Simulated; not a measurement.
Start of a relaxation, 1 PH3 a cell, flat, over a top H site (Si, Fd-3m (No. 227), (1 0 0) face):

```yaml
crystal:
  lattice:
    - [7.66719, 0.00000, 0.00000]
    - [0.00000, 7.66719, 0.00000]
    - [0.00000, 0.00000, 28.44390]
  atoms:
    - { symbol: Si, position: [0.40651, 0.25000, 0.33413] }
    - { symbol: Si, position: [0.40651, 0.75000, 0.33413] }
    - { symbol: Si, position: [0.09349, 0.25000, 0.33413] }
    - { symbol: Si, position: [0.09349, 0.75000, 0.33413] }
    - { symbol: Si, position: [0.50000, 0.50000, 0.38178] }
    - { symbol: Si, position: [0.50000, 0.00000, 0.38178] }
    - { symbol: Si, position: [0.00000, 0.50000, 0.38178] }
    - { symbol: Si, position: [0.00000, 0.00000, 0.38178] }
    - { symbol: Si, position: [0.75000, 0.50000, 0.42943] }
    - { symbol: Si, position: [0.75000, 0.00000, 0.42943] }
    - { symbol: Si, position: [0.25000, 0.50000, 0.42943] }
    - { symbol: Si, position: [0.25000, 0.00000, 0.42943] }
    - { symbol: Si, position: [0.75000, 0.75000, 0.47467] }
    - { symbol: Si, position: [0.75000, 0.25000, 0.47467] }
    - { symbol: Si, position: [0.25000, 0.75000, 0.47939] }
    - { symbol: Si, position: [0.25000, 0.25000, 0.47939] }
    - { symbol: Si, position: [0.99094, 0.75000, 0.52509] }
    - { symbol: Si, position: [0.99094, 0.25000, 0.52509] }
    - { symbol: Si, position: [0.50906, 0.75000, 0.52509] }
    - { symbol: Si, position: [0.50906, 0.25000, 0.52509] }
    - { symbol: Si, position: [0.90743, 0.00000, 0.56747] }
    - { symbol: Si, position: [0.90743, 0.50000, 0.56747] }
    - { symbol: Si, position: [0.59257, 0.00000, 0.56747] }
    - { symbol: Si, position: [0.59257, 0.50000, 0.56747] }
    - { symbol: H, position: [0.97592, 0.00000, 0.61697] }
    - { symbol: H, position: [0.97592, 0.50000, 0.61697] }
    - { symbol: H, position: [0.52408, 0.00000, 0.61697] }
    - { symbol: H, position: [0.52408, 0.50000, 0.61697] }
    - { symbol: F, position: [0.48192, 0.25000, 0.28108] }
    - { symbol: F, position: [0.48192, 0.75000, 0.28108] }
    - { symbol: F, position: [0.01808, 0.25000, 0.28108] }
    - { symbol: F, position: [0.01808, 0.75000, 0.28108] }
    - { symbol: P, position: [0.01161, 0.15572, 0.73092] }
    - { symbol: H, position: [0.16429, 0.20268, 0.70345] }
    - { symbol: H, position: [0.97592, 0.00000, 0.70345] }
    - { symbol: H, position: [0.89458, 0.26447, 0.70345] }
```

Method: DFT PBE+D3(BJ), scalar-relativistic, plane waves, PAW. Settings: cutoff 420 eV, Γ-centred mesh 2×2×1 on the computed 36-atom cell, Gaussian smearing of 0.05 eV; no spin polarisation. The cell repeats along c with a dipole correction in the vacuum.

Atoms 1, 2, 3, 4, 5, 6, 7, 8, 9, 10, 11, 12 (counted from 1) are held. The cell is fixed. Force threshold 0.04 eV/Å.

(1) Where does it end?

The end is the local minimum or symmetric point that this start leads to. The slab is only 6.8 Å thick, so the energy isn't converged with thickness.

Answers

(1) The energy falls by 0.069 eV in 22 steps, to:

```xyz
36
Lattice="7.6672 0.0000 0.0000 0.0000 7.6672 0.0000 0.0000 0.0000 28.4439" Properties=species:S:1:pos:R:3 pbc="T T T"
Si    3.1168    1.9168    9.5040
Si    3.1168    5.7504    9.5040
Si    0.7168    1.9168    9.5040
Si    0.7168    5.7504    9.5040
Si    3.8336    3.8336   10.8594
Si    3.8336    0.0000   10.8594
Si    0.0000    3.8336   10.8594
Si    0.0000    0.0000   10.8594
Si    5.7504    3.8336   12.2148
Si    5.7504    0.0000   12.2148
Si    1.9168    3.8336   12.2148
Si    1.9168    0.0000   12.2148
Si    5.7421    5.7504   13.4976
Si    5.7557    1.9167   13.5055
Si    1.9181    5.7505   13.6326
Si    1.9184    1.9166   13.6382
Si   -0.0727    5.7508   14.9177
Si   -0.0645    1.9154   14.9456
Si    3.8999    5.7506   14.9403
Si    3.9059    1.9167   14.9374
Si    6.9601   -0.0103   16.1372
Si    6.9581    3.8429   16.1327
Si    4.5466    0.0003   16.1439
Si    4.5453    3.8334   16.1437
H     7.4895   -0.0417   17.5407
H     7.4871    3.8870   17.5385
H     4.0248    0.0037   17.5535
H     4.0263    3.8303   17.5541
F     3.7043    1.9187    7.9983
F     3.7057    5.7479    7.9989
F     0.1275    1.9187    7.9991
F     0.1288    5.7481    7.9986
P     7.6441    2.3674   19.8830
H     8.5773    1.8330   18.9398
H     7.7128    1.1974   20.7078
H     6.5255    1.8616   19.1489
```

Cost: 1 run of about 13 core-minutes, on Intel Xeon 6975P-C (Granite Rapids) (shared hosts).